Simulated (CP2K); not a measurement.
# SrCd (P4/mmm) in CP2K: notebook, part 2 of 2

CP2K 2026.2. Earlier steps stand in the parts before.

## (3) Single point, PBE (strain = 0.02)

File srcd_scf.inp:

```
&GLOBAL
  PROJECT srcd_scf
  RUN_TYPE ENERGY_FORCE
  PRINT_LEVEL LOW
&END GLOBAL
&FORCE_EVAL
  METHOD QS
  STRESS_TENSOR ANALYTICAL
  &DFT
    BASIS_SET_FILE_NAME BASIS_MOLOPT_UZH
    POTENTIAL_FILE_NAME POTENTIAL_UZH
    &MGRID
      CUTOFF 600
      REL_CUTOFF 60
      NGRIDS 4
    &END MGRID
    &QS
      METHOD GPW
      EPS_DEFAULT 1.0E-10
    &END QS
    &KPOINTS
      SCHEME MONKHORST-PACK 7 7 7
      GAMMA_CENTERED T
      SYMMETRY T
      SYMMETRY_BACKEND SPGLIB
    &END KPOINTS
    &SCF
      SCF_GUESS ATOMIC
      EPS_SCF 1.0E-6
      MAX_SCF 100
      ADDED_MOS 10
      CHOLESKY OFF
      EPS_EIGVAL 1.0E-7
      &DIAGONALIZATION ON
        ALGORITHM STANDARD
      &END DIAGONALIZATION
      &MIXING ON
        METHOD BROYDEN_MIXING
        ALPHA 0.4
        BETA 1.5
        NBUFFER 8
      &END MIXING
      &SMEAR ON
        METHOD FERMI_DIRAC
        ELECTRONIC_TEMPERATURE 580.23
      &END SMEAR
    &END SCF
    &XC
      &XC_FUNCTIONAL PBE
      &END XC_FUNCTIONAL
    &END XC
    &PRINT
      &KPOINTS ON
      &END KPOINTS
      &MULLIKEN ON
      &END MULLIKEN
      &MO ON
        ENERGIES T
        OCCUPATION_NUMBERS T
        &EACH
          QS_SCF 0
        &END EACH
        ADD_LAST NUMERIC
      &END MO
    &END PRINT
  &END DFT
  &SUBSYS
    &CELL
      A 4.0030000000 0.0000000000 0.0000000000
      B 0.0000000000 4.0030000000 0.0000000000
      C 0.0000000000 0.0000000000 4.0830600000
      PERIODIC XYZ
    &END CELL
    &COORD
      SCALED
      Cd  0.0000000000 0.0000000000 0.0000000000
      Sr  0.5000000000 0.5000000000 0.5000000000
    &END COORD
    &KIND Cd
      BASIS_SET TZVP-MOLOPT-PBE-GTH-q12
      POTENTIAL GTH-PBE-q12
    &END KIND
    &KIND Sr
      BASIS_SET TZVP-MOLOPT-PBE-GTH-q10
      POTENTIAL GTH-PBE-q10
    &END KIND
    &PRINT
      &ATOMIC_COORDINATES ON
      &END ATOMIC_COORDINATES
      &CELL ON
      &END CELL
      &SYMMETRY ON
      &END SYMMETRY
    &END PRINT
  &END SUBSYS
  &PRINT
    &FORCES ON
    &END FORCES
    &STRESS_TENSOR ON
    &END STRESS_TENSOR
  &END PRINT
&END FORCE_EVAL
```

Potentials or basis: POTENTIAL_UZH Cd GTH-PBE-q12, Sr GTH-PBE-q10; TZVP-MOLOPT-PBE-GTH basis.

On the command line:

```console
$ OMP_NUM_THREADS=1 cp2k.psmp -i srcd_scf.inp -o srcd_scf.out
```

srcd_scf.out:

```text

 CP2K| version string:                                       CP2K version 2026.2
 CP2K| Input file name                                              srcd_scf.inp

 GLOBAL| Force Environment number                                              1
 GLOBAL| Basis set file name                                    BASIS_MOLOPT_UZH
 GLOBAL| Potential file name                                       POTENTIAL_UZH
 GLOBAL| MM Potential file name                                     MM_POTENTIAL
 GLOBAL| Coordinate file name                                      __STD_INPUT__
 GLOBAL| Method name                                                        CP2K
 GLOBAL| Project name                                                   srcd_scf
 GLOBAL| Run type                                                   ENERGY_FORCE
 GLOBAL| FFT library                                                       FFTW3
 GLOBAL| Diagonalization library                                       ScaLAPACK
 GLOBAL| Cholesky decomposition library                                ScaLAPACK
 GLOBAL| DGEMM library                                                      BLAS
 GLOBAL| Direct generalized diagonalization requested                          F
 GLOBAL| Matrix multiplication library                                 ScaLAPACK
 GLOBAL| Global print level                                                  LOW
 GLOBAL| Total number of message passing processes                             1
 GLOBAL| Number of threads for this process                                    1
 GLOBAL| CPU model name                                                  UNKNOWN

 CELL| Volume [angstrom^3]:                                            65.426990
 CELL| Vector a [angstrom]:       4.003     0.000     0.000   |a| =     4.003000
 CELL| Vector b [angstrom]:       0.000     4.003     0.000   |b| =     4.003000
 CELL| Vector c [angstrom]:       0.000     0.000     4.083   |c| =     4.083060
 CELL| Angle (b,c), alpha [degree]:                                    90.000000
 CELL| Angle (a,c), beta  [degree]:                                    90.000000
 CELL| Angle (a,b), gamma [degree]:                                    90.000000
 CELL| Numerically orthorhombic:                                             YES
 CELL| Periodicity                                                           XYZ

 CELL_REF| Volume [angstrom^3]:                                        65.426990
 CELL_REF| Vector a [angstrom     4.003     0.000     0.000   |a| =     4.003000
 CELL_REF| Vector b [angstrom     0.000     4.003     0.000   |b| =     4.003000
 CELL_REF| Vector c [angstrom     0.000     0.000     4.083   |c| =     4.083060
 CELL_REF| Angle (b,c), alpha [degree]:                                90.000000
 CELL_REF| Angle (a,c), beta  [degree]:                                90.000000
 CELL_REF| Angle (a,b), gamma [degree]:                                90.000000
 CELL_REF| Numerically orthorhombic:                                         YES
 CELL_REF| Periodicity                                                       XYZ

[... 9 lines left out ...]

  Total number of            - Atomic kinds:                                   2
                             - Atoms:                                          2
                             - Shell sets:                                     2
                             - Shells:                                        17
                             - Primitive Cartesian functions:                 11
                             - Cartesian basis functions:                     56
                             - Spherical basis functions:                     49

  Maximum angular momentum of- Orbital basis functions:                        3
                             - Local part of the GTH pseudopotential:          2
                             - Non-local part of the GTH pseudopotential:      4

 MODULE QUICKSTEP: ATOMIC COORDINATES IN ANGSTROM

   Atom Kind Element         X             Y             Z       Z(eff)     Mass
      1    1 Cd   48      0.000000      0.000000      0.000000  12.0000 112.4110
      2    2 Sr   38      2.001500      2.001500      2.041530  10.0000  87.6200

 Crystal Symmetry Information
       International Symbol:                                              P4/mmm
       Point Group Symbol:                                                 4/mmm
       Schoenflies Symbol:                                                 D4h^1
[... 78 lines left out ...]
 BRILLOUIN|    40           0.00292        0.00000        0.00000        0.00000
 *******************************************************************************

 Extrapolation method: initial_guess

 Number of electrons:                                                         22
 Number of occupied orbitals:                                                 11
 Number of molecular orbitals:                                                21

 Number of orbital functions:                                                 49
 Number of independent orbital functions:                                     49

 SCF WAVEFUNCTION OPTIMIZATION

  Step     Update method      Time    Convergence         Total energy    Change
  ------------------------------------------------------------------------------
     1 NoMix/Diag. 0.40E+00    1.3     0.95983568       -76.9599322881 -7.70E+01
     2 Broy./Diag. 0.40E+00    1.2     0.02364648       -77.0711148094 -1.11E-01
     3 Broy./Diag. 0.40E+00    1.2     0.04984305       -76.8611749554  2.10E-01
     4 Broy./Diag. 0.40E+00    1.2     0.01979947       -76.7303950676  1.31E-01
     5 Broy./Diag. 0.40E+00    1.2     0.00109460       -76.7452499851 -1.49E-02
     6 Broy./Diag. 0.40E+00    1.2     0.00459754       -76.7562243637 -1.10E-02
     7 Broy./Diag. 0.40E+00    1.2     0.00054682       -76.7544946857  1.73E-03
     8 Broy./Diag. 0.40E+00    1.2     0.00029903       -76.7522197449  2.27E-03
     9 Broy./Diag. 0.40E+00    1.3     0.00023130       -76.7526929468 -4.73E-04
    10 Broy./Diag. 0.40E+00    1.2     0.00008042       -76.7530618078 -3.69E-04
    11 Broy./Diag. 0.40E+00    1.2     0.00001870       -76.7530842955 -2.25E-05
    12 Broy./Diag. 0.40E+00    1.3     0.00000442       -76.7531035594 -1.93E-05
    13 Broy./Diag. 0.40E+00    1.3     0.00000142       -76.7531042123 -6.53E-07
    14 Broy./Diag. 0.40E+00    1.3     0.00000020       -76.7531069516 -2.74E-06

  *** SCF run converged in    14 steps ***

  Electronic density on regular grids:        -21.9999999999        0.0000000001
  Core density on regular grids:               21.9999999976       -0.0000000024
  Total charge density on r-space grids:       -0.0000000023
  Total charge density g-space grids:          -0.0000000023

  Overlap energy of the core charge distribution:               0.00000000000000
  Self energy of the core charge distribution:               -132.91620836918125
  Core Hamiltonian energy:                                     36.95807362580885
  Hartree energy:                                              30.16819491771249
  Exchange-correlation energy:                                -10.96271742216474
  Electronic entropic energy:                                  -0.00044970385324
  Fermi energy:                                                 0.21404050541252

  Total energy:                                               -76.75310695160550
  Total energy (extrapolated to T->0):                        -76.75288209967889

 MO| EIGENVALUES AND OCCUPATION NUMBERS FOR K POINT 1
 MO|
 MO|  Index      Eigenvalue [a.u.]        Eigenvalue [eV]             Occupation
 MO|      1              -1.100041             -29.933640               2.000000
 MO|      2              -0.443887             -12.078781               2.000000
 MO|      3              -0.443871             -12.078343               2.000000
 MO|      4              -0.442889             -12.051610               2.000000
 MO|      5              -0.102652              -2.793300               2.000000
 MO|      6              -0.102253              -2.782442               2.000000
[... 364 lines left out ...]
 MO|     20               0.559558              15.226342               0.000000
 MO|     21               0.646282              17.586229               0.000000
 MO| Sum:                                                              22.000002
 MO| E(Fermi):            0.214041 a.u.          5.824338 eV

 [... the levels of further k-points ...]

 !-----------------------------------------------------------------------------!
                     Mulliken Population Analysis

 #  Atom  Element  Kind  Atomic population                           Net charge
       1     Cd       1         11.871717                              0.128283
       2     Sr       2         10.128283                             -0.128283
 # Total charge                             22.000000                  0.000000

 !-----------------------------------------------------------------------------!

 ENERGY| Total FORCE_EVAL ( QS ) energy [hartree]            -76.753108184362077

 FORCES| Atomic forces [hartree/bohr]
 FORCES|   Atom     x               y               z               |f|
 FORCES|      1  6.67205478E-11  6.66443661E-11  6.84829408E-11   1.16546198E-10
 FORCES|      2 -6.57143695E-11 -6.56406033E-11 -1.02564264E-10   1.38370862E-10
 FORCES| Sum     1.00617834E-12  1.00376276E-12 -3.40813228E-11
 FORCES| Total atomic force                                       3.41109440E-11

 STRESS| Analytical stress tensor [bar]
 STRESS|                        x                   y                   z
 STRESS|      x        1.25476673677E+04   4.94524304332E-05   4.71193914094E-05
 STRESS|      y        4.94524304332E-05   1.25476673677E+04   4.71111794518E-05
 STRESS|      z        4.71193914094E-05   4.71111794518E-05   8.46396188777E+03
 STRESS| 1/3 Trace                                             1.11864322077E+04
 STRESS| Determinant                                           1.33259964618E+12

 STRESS| Eigenvectors and eigenvalues of the analytical stress tensor [bar]
 STRESS|                        1                   2                   3
 STRESS| Eigenvalues   8.46396188777E+03   1.25476673183E+04   1.25476674172E+04
 STRESS|      x          -0.000000011538     -0.707005227354      0.707208320436
 STRESS|      y          -0.000000011536      0.707208320436      0.707005227354
 STRESS|      z           1.000000000000      0.000000000001      0.000000016316
```

Wall time 21 s (1 thread of Arm Neoverse V2, shared host); peak memory 0.34 GiB.

Results:

| Item | Value |
| --- | --- |
| Free energy | -2088.5583 eV |
| Pressure | 1.1 GPa |
| Band gap on the k mesh | none (metal or under the smearing width) |
| Mulliken charges | Cd +0.13; Sr -0.13 e |

Stress tensor (GPa, compression positive):
```
1.25 0.00 0.00
0.00 1.25 0.00
0.00 0.00 0.85
```

Caveat: Mulliken charges move with the basis; the basis of atomic orbitals isn't converged, which shifts pressures, moduli and gaps.
